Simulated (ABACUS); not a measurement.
# Mg2Ge (Fm-3m) in ABACUS: a series of runs

The runs below take Mg2Ge through single point, relaxation of cell and atoms, with PBE.

Program: ABACUS 3.10.1. These are calculated values, not measurements. Logs are shortened: lines on timing, memory, paths and dates and some standing lists are left out, and cuts for length are marked.

## Step 1: The structure

Symmetry: Fm-3m, No. 225, cubic system. Conventional cell: a = 6.378 Å, b = 6.378 Å, c = 6.378 Å, α = 90.00°, β = 90.00°, γ = 90.00°. Ge (site symmetry m-3m) has 8 Mg at 2.76 Å as nearest neighbours. Around Mg (site symmetry -43m) lie 4 Ge at 2.76 Å.

## Step 2: Single point, PBE

Contents of run_abacus.py:

```python
"""ABACUS run from a structure file: ASE reads it, the script writes STRU, KPT and INPUT."""
import re
import subprocess
from ase.io import read
from ase.units import Bohr

atoms = read("Mg2Ge.xyz")
atoms = atoms[(-atoms.numbers).argsort(kind="stable")]  # ABACUS lists atoms element by element
pseudo = {'Ge': 'Ge.upf', 'Mg': 'Mg.upf'}
orbital = {'Ge': 'Ge_confined-atom_7au_3s3p2d.orb', 'Mg': 'Mg_confined-atom_8au_3s2p1d.orb'}
magmoms = None
kmesh = [6, 6, 6]
params = {
    'suffix': 'Mg2Ge',
    'calculation': 'scf',
    'basis_type': 'lcao',
    'pseudo_dir': './',
    'orbital_dir': './',
    'symmetry': 1,
    'dft_functional': 'pbe',
    'ecutwfc': 124,
    'pseudo_rcut': 10,
    'nspin': 1,
    'nbands': 32,
    'ks_solver': 'genelpa',
    'smearing_method': 'fd',
    'smearing_sigma': 0.00367493,
    'scf_thr': 1e-07,
    'scf_nmax': 100,
    'mixing_type': 'broyden',
    'mixing_beta': 0.7,
    'cal_force': 1,
    'cal_stress': 1,
    'out_mul': 1,
    'out_chg': 1,
}

symbols = atoms.get_chemical_symbols()
elements = list(dict.fromkeys(symbols))
lines = ["ATOMIC_SPECIES"] + [f"{e} {atoms.get_masses()[symbols.index(e)]:.4f} {pseudo[e]}" for e in elements]
if orbital:
    lines += ["", "NUMERICAL_ORBITAL"] + [orbital[e] for e in elements]
lines += ["", "LATTICE_CONSTANT", f"{1 / Bohr:.10f}", "", "LATTICE_VECTORS"]
lines += [" ".join(f"{x:.10f}" for x in v) for v in atoms.cell]
lines += ["", "ATOMIC_POSITIONS", "Direct"]
for e in elements:
    lines += ["", e, "0.0", str(symbols.count(e))]
    for i, p in enumerate(atoms.get_scaled_positions(wrap=False)):
        if symbols[i] == e:
            mag = "" if magmoms is None else " mag " + " ".join(str(x) for x in (magmoms[i] if isinstance(magmoms[i], list) else [magmoms[i]]))
            lines.append(" ".join(f"{x:.10f}" for x in p) + " 1 1 1" + mag)
open("STRU", "w").write("\n".join(lines) + "\n")
open("KPT", "w").write("K_POINTS\n0\nGamma\n%d %d %d 0 0 0\n" % tuple(kmesh))
open("INPUT", "w").write("INPUT_PARAMETERS\n" + "".join(f"{k:<20s}{v}\n" for k, v in params.items()))

done = subprocess.run(['mpirun', '-np', '4', 'abacus'])
if done.returncode:
    raise SystemExit(done.returncode)
log = open("OUT.Mg2Ge/running_scf.log").read()
print("final energy (eV):", re.findall(r"FINAL_ETOT_IS (\S+)", log))
```

Contents of Mg2Ge.xyz:

```xyz
3
Lattice="0.0000000000 3.1890000000 3.1890000000 3.1890000000 0.0000000000 3.1890000000 3.1890000000 3.1890000000 0.0000000000" Properties=species:S:1:pos:R:3 pbc="T T T"
Ge     0.0000000000      0.0000000000      0.0000000000
Mg     4.7835000000      4.7835000000      4.7835000000
Mg     1.5945000000      1.5945000000      1.5945000000
```

Potentials or basis: PseudoDojo NC SR 0.5 PBE stringent, DZP LCAO (the cutoffs set its grid).

The run is started by

```sh
$ OMP_NUM_THREADS=1 python run_abacus.py > log
```

running log:

```text
ABACUS v3.10.1

               Atomic-orbital Based Ab-initio Computation at UStc

 ------------------------------------------------------------------------------------

 READING GENERAL INFORMATION
                           global_out_dir = OUT.Mg2Ge/
                           global_in_card = INPUT
                               pseudo_dir = ./
                              orbital_dir = ./
                                    DSIZE = 4
                                    GSIZE = 1

 READING UNITCELL INFORMATION
                                    ntype = 2
                  lattice constant (Bohr) = 1.88973
              lattice constant (Angstrom) = 1

 READING ATOM TYPE 1
                               atom label = Ge
                      L=0, number of zeta = 3
                      L=1, number of zeta = 3
                      L=2, number of zeta = 2
             number of atom for this type = 1

 READING ATOM TYPE 2
                               atom label = Mg
                      L=0, number of zeta = 3
                      L=1, number of zeta = 2
                      L=2, number of zeta = 1
             number of atom for this type = 2

                        TOTAL ATOM NUMBER = 3
DIRECT COORDINATES
    atom                   x                   y                   z     mag                  vx                  vy                  vz
taud_Ge1            0.0000000000        0.0000000000        0.0000000000  0.0000        0.0000000000        0.0000000000        0.0000000000
taud_Mg1            0.7500000000        0.7500000000        0.7500000000  0.0000        0.0000000000        0.0000000000        0.0000000000
taud_Mg2            0.2500000000        0.2500000000        0.2500000000  0.0000        0.0000000000        0.0000000000        0.0000000000

                          Volume (Bohr^3) = 437.714
                             Volume (A^3) = 64.8624

 Lattice vectors: (Cartesian coordinate: in unit of a_0)
                   +0              +3.189              +3.189
               +3.189                  +0              +3.189
               +3.189              +3.189                  +0
 Reciprocal vectors: (Cartesian coordinate: in unit of 2 pi/a_0)
            -0.156789           +0.156789           +0.156789
            +0.156789           -0.156789           +0.156789
            +0.156789           +0.156789           -0.156789
 The esolver type has been set to : ksdft_lcao

                PAO radial cut off (Bohr) = 10

 Read in pseudopotential file is Ge.upf
                     pseudopotential type = NC
          exchange-correlation functional = PBE
                 nonlocal core correction = 1
                        valence electrons = 22
                                     lmax = 2
                           number of zeta = 5
                     number of projectors = 6
                           L of projector = 0
                           L of projector = 0
                           L of projector = 1
                           L of projector = 1
                           L of projector = 2
                           L of projector = 2
                PAO radial cut off (Bohr) = 10

 Read in pseudopotential file is Mg.upf
                     pseudopotential type = NC
          exchange-correlation functional = PBE
                 nonlocal core correction = 0
                        valence electrons = 10
                                     lmax = 1
                           number of zeta = 3
                     number of projectors = 4
                           L of projector = 0
                           L of projector = 0
                           L of projector = 1
                           L of projector = 1
     initial pseudo atomic orbital number = 23

 SETUP THE ELECTRONS NUMBER
            electron number of element Ge = 22
      total electron number of element Ge = 22
            electron number of element Mg = 10
      total electron number of element Mg = 20
            AUTOSET number of electrons:  = 42
                           occupied bands = 21
                                   NLOCAL = 50
                                   NBANDS = 32
                                   NBANDS = 32
                                   NLOCAL = 50

%%%%%%%%%%%%%%%%%%%%%%%%%%%%%%%%%%%%%%%%%%%%%%%%%%%%%%%%%%%%%%%%%%%%%%%%%%%%%%%%%%%%%%%%%%%%%%%%%%%%%%%%%%
 Warning: the number of valence electrons in pseudopotential > 4 for Ge: [Ar] 3d10 4s2 4p2
 Warning: the number of valence electrons in pseudopotential > 2 for Mg: [Ne] 3s2
 Pseudopotentials with additional electrons can yield (more) accurate outcomes, but may be less efficient.
 If you're confident that your chosen pseudopotential is appropriate, you can safely ignore this warning.
%%%%%%%%%%%%%%%%%%%%%%%%%%%%%%%%%%%%%%%%%%%%%%%%%%%%%%%%%%%%%%%%%%%%%%%%%%%%%%%%%%%%%%%%%%%%%%%%%%%%%%%%%%

 SETUP THE PLANE WAVE BASIS
 energy cutoff for charge/potential (unit:Ry) = 496
            fft grid for charge/potential = [ 64, 64, 64 ]
[... 70 lines left out ...]
                                    ibrav = 2
                       right hand lattice = 1
                        ROTATION MATRICES = 48
                               nkstot_ibz = 16
K-POINTS REDUCTION ACCORDING TO SYMMETRY
     IBZ    DIRECT_X    DIRECT_Y    DIRECT_Z  WEIGHT  ibz2bz
       1  0.00000000  0.00000000  0.00000000  0.0046       0
       2  0.16666667  0.16666667  0.16666667  0.0370       1
       3  0.33333333  0.33333333  0.33333333  0.0370       2
       4  0.50000000  0.50000000  0.50000000  0.0185       3
       5  0.16666667  0.16666667  0.00000000  0.0278       7
       6  0.33333333  0.33333333  0.16666667  0.1111       8
[... 8 lines left out ...]
      15  0.50000000  0.33333333 -0.33333333  0.1111      52
      16  0.50000000  0.33333333 -0.16666667  0.0556      58

                               nkstot now = 16
[... K-POINTS DIRECT COORDINATES: 16 rows ...]

           k-point number in this process = 16
       minimum distributed K point number = 16
[... stars of the k points ...]

[... K-POINTS CARTESIAN COORDINATES: 16 rows ...]

[... K-POINTS DIRECT COORDINATES: 16 rows ...]

 SETUP PLANE WAVES FOR WAVE FUNCTIONS
     energy cutoff for wavefunc (unit:Ry) = 124
              fft grid for wave functions = [ 64, 64, 64 ]
                    number of plane waves = 12051
                         number of sticks = 691

 PARALLEL PW FOR WAVE FUNCTIONS
     PROC   COLUMNS(POT)             PW
        1            173           3013
        2            172           3013
        3            173           3013
        4            173           3012
 --------------- sum -------------------
        4            691          12051

 SET NONLOCAL PSEUDOPOTENTIAL PROJECTORS
 SET NONLOCAL PSEUDOPOTENTIAL PROJECTORS
 max number of nonlocal projetors among all species is 6

 -------------------------------------------
 SELF-CONSISTENT
 -------------------------------------------

 SETUP SEARCHING RADIUS FOR PROGRAM TO SEARCH ADJACENT ATOMS
                  longest orb rcut (Bohr) = 8
   longest nonlocal projector rcut (Bohr) = 1.58
                     search radius (Bohr) = 19.2
              searching radius is (Bohr)) = 19.2
         searching radius unit is (Bohr)) = 1.89
                         PeriodicBoundary = 1
                        Radius(unit:lat0) = 10.1
                                   glayer = [ 4, 4, 4 ]
                             glayer_minus = [ 3, 3, 3 ]

Find the coordinate range of the input atom(unit:lat0).
                                  min_tau = [ -19.1, -19.1, -19.1 ]
                                  max_tau = [ 23.9, 23.9, 23.9 ]
                                BoxNumber = [ 7, 7, 7 ]

 SETUP EXTENDED REAL SPACE GRID FOR GRID INTEGRATION
                          real space grid = [ 64, 64, 64 ]
                 big cell numbers in grid = [ 16, 16, 16 ]
             meshcell numbers in big cell = [ 4, 4, 4 ]
                        extended fft grid = [ 19, 19, 19 ]
                dimension of extened grid = [ 55, 55, 55 ]
                            UnitCellTotal = 125
              Atom number in sub-FFT-grid = 3
    Local orbitals number in sub-FFT-grid = 50
                                ParaV.nnr = 24393
                                 init_chg = atomic

 LCAO ALGORITHM --------------- ION=   1  ELEC=   1--------------------------------

 Density error is 0.0440757936332
----------------------------------------------------------
     Energy           Rydberg                 eV
----------------------------------------------------------
 E_KohnSham     -796.8833571119      -10842.1542980913
 E_Harris       -793.9389512993      -10802.0936018143
 E_Fermi        0.5536771223         7.5331637158
----------------------------------------------------------
[... 80 lines left out ...]
 Density error is 1.22610339034e-08
----------------------------------------------------------
     Energy           Rydberg                 eV
----------------------------------------------------------
 E_KohnSham     -796.9029358264      -10842.4206801680
 E_KS(sigma->0) -796.9029302296      -10842.4206040195
 E_Harris       -796.9029381719      -10842.4207120790
 E_band         -129.1873466021      -1757.6840232893
 E_one_elec     -720.6420192753      -9804.8376803698
 E_Hartree      347.4108122204       4726.7665930051
 E_xc           -86.8422182877       -1181.5489956724
 E_Ewald        -336.8294992902      -4582.8004448339
 E_entropy(-TS) -0.0000111936        -0.0001522970
 E_descf        0.0000000000         0.0000000000
 E_exx          0.0000000000         0.0000000000
 E_Fermi        0.5778906459         7.8626056045
----------------------------------------------------------

 charge density convergence is achieved
 final etot is -10842.42068 eV
 EFERMI = 7.8626056045 eV

 STATE ENERGY(eV) AND OCCUPATIONS    NSPIN == 1
 1/16 kpoint (Cartesian) = 0.0000 0.0000 0.0000 (2538 pws)
       1       -155.339     0.00925926
       2       -102.422     0.00925926
       3       -102.422     0.00925926
       4       -102.422     0.00925926
       5       -68.7004     0.00925926
       6       -68.6975     0.00925926
[... 194 lines left out ...]
      31        20.1677        0.00000
      32        21.4858        0.00000

[... levels at 10 further k points ...]

 correction force for each atom along direction 1 is -4.16542e-14
 correction force for each atom along direction 2 is -9.29742e-14
 correction force for each atom along direction 3 is -1.60450e-14
------------------------------------------------------------------------------------------
 TOTAL-FORCE (eV/Angstrom)
------------------------------------------------------------------------------------------
                       Ge1         0.0000000000         0.0000000000         0.0000000000
                       Mg1         0.0000000000         0.0000000000         0.0000000000
                       Mg2         0.0000000000         0.0000000000         0.0000000000
------------------------------------------------------------------------------------------

----------------------------------------------------------------
 TOTAL-STRESS (KBAR)
----------------------------------------------------------------
        17.1262527531        -0.0000000000         0.0000000000
        -0.0000000000        17.1262527531         0.0000000000
         0.0000000000        -0.0000000000        17.1262527531
----------------------------------------------------------------
 TOTAL-PRESSURE: 17.126253 KBAR

 --------------------------------------------
 !FINAL_ETOT_IS -10842.4206801680429635 eV
 --------------------------------------------
```

It took 10 s on 4 MPI ranks of AMD EPYC 7R43 (Zen 3), shared host; peak memory 0.52 GiB.

Results:

| Quantity | Value |
| --- | --- |
| Free energy | -10842.4207 eV |
| Pressure | 1.7 GPa |
| Band gap on the k mesh | 0.47 eV, indirect (least direct gap 1.14 eV) |
| Mulliken charges | Ge -0.95; Mg +0.48 e |

Caveat: the atomic orbitals were generated for these runs and aren't a published set; Mulliken charges move with the basis; the basis of atomic orbitals isn't converged, which shifts pressures, moduli and gaps.

## Step 3: Relaxation of cell and atoms, PBE

run_abacus.py, as its differences from that of step 2:

```diff
@@ -6,3 +6,3 @@
 
-atoms = read("Mg2Ge.xyz")
+atoms = read("POSCAR")
 atoms = atoms[(-atoms.numbers).argsort(kind="stable")]  # ABACUS lists atoms element by element
@@ -14,3 +14,3 @@
     'suffix': 'Mg2Ge',
-    'calculation': 'scf',
+    'calculation': 'cell-relax',
     'basis_type': 'lcao',
@@ -23,3 +23,3 @@
     'nspin': 1,
-    'nbands': 32,
+    'nbands': 26,
     'ks_solver': 'genelpa',
@@ -34,3 +34,7 @@
     'out_mul': 1,
-    'out_chg': 1,
+    'relax_nmax': 60,
+    'force_thr_ev': 0.01,
+    'relax_method': 'cg',
+    'out_stru': 1,
+    'stress_thr': 1,
 }
@@ -58,3 +62,3 @@
     raise SystemExit(done.returncode)
-log = open("OUT.Mg2Ge/running_scf.log").read()
+log = open("OUT.Mg2Ge/running_cell-relax.log").read()
 print("final energy (eV):", re.findall(r"FINAL_ETOT_IS (\S+)", log))
```

Contents of POSCAR:

```
Mg2Ge
1.0
    0.0000000000      3.1890000000      3.1890000000
    3.1890000000      0.0000000000      3.1890000000
    3.1890000000      3.1890000000      0.0000000000
Ge Mg
1 2
Direct
    0.0000000000      0.0000000000      0.0000000000
    0.7500000000      0.7500000000      0.7500000000
    0.2500000000      0.2500000000      0.2500000000
```

Potentials or basis: PseudoDojo NC SR 0.5 PBE stringent, DZP LCAO (the cutoffs set its grid).

The run is started by

```sh
$ OMP_NUM_THREADS=1 python run_abacus.py > log
```

It took 22 s on 4 MPI ranks of AMD EPYC 7R43 (Zen 3), shared host; peak memory 0.52 GiB.

It converged, with:

| Quantity | Value |
| --- | --- |
| Free energy | -10842.4310 eV |
| Relaxed volume | 22.29 Å³/atom |
| Relaxed cell | a = 4.556 Å, b = 4.556 Å, c = 4.556 Å, α = 60.00°, β = 60.00°, γ = 60.00° |
| Space group after relaxing (to 0.05 Å) | Fm-3m (No. 225) |
| Energy gained by relaxing | 3.4 meV/atom |
| Ionic steps | 3 |
| Pressure after relaxing | 0.0 GPa |
| Mulliken charges | Ge -0.95; Mg +0.47 e |

Step by step:
| step | energy change (eV) | largest force (eV/Å) | pressure (GPa) | volume (Å³) |
| --- | --- | --- | --- | --- |
| 1 | 0.0000 | 0.0000 | 1.71 | 64.86 |
| 2 | -0.0101 | 0.0000 | -0.19 | 67.14 |
| 3 | -0.0103 | 0.0000 | 0.02 | 66.87 |

Final structure:
```
Ge Mg
1.0
     0.00000    3.22162    3.22162
     3.22162    0.00000    3.22162
     3.22162    3.22162    0.00000
Ge Mg
1 2
Direct
  0.00000 0.00000 0.00000
  0.75000 0.75000 0.75000
  0.25000 0.25000 0.25000
```

Caveat: the atomic orbitals were generated for these runs and aren't a published set; Mulliken charges move with the basis; the basis of atomic orbitals isn't converged, which shifts pressures, moduli and gaps. PBE usually gives volumes a little too large and moduli too small.
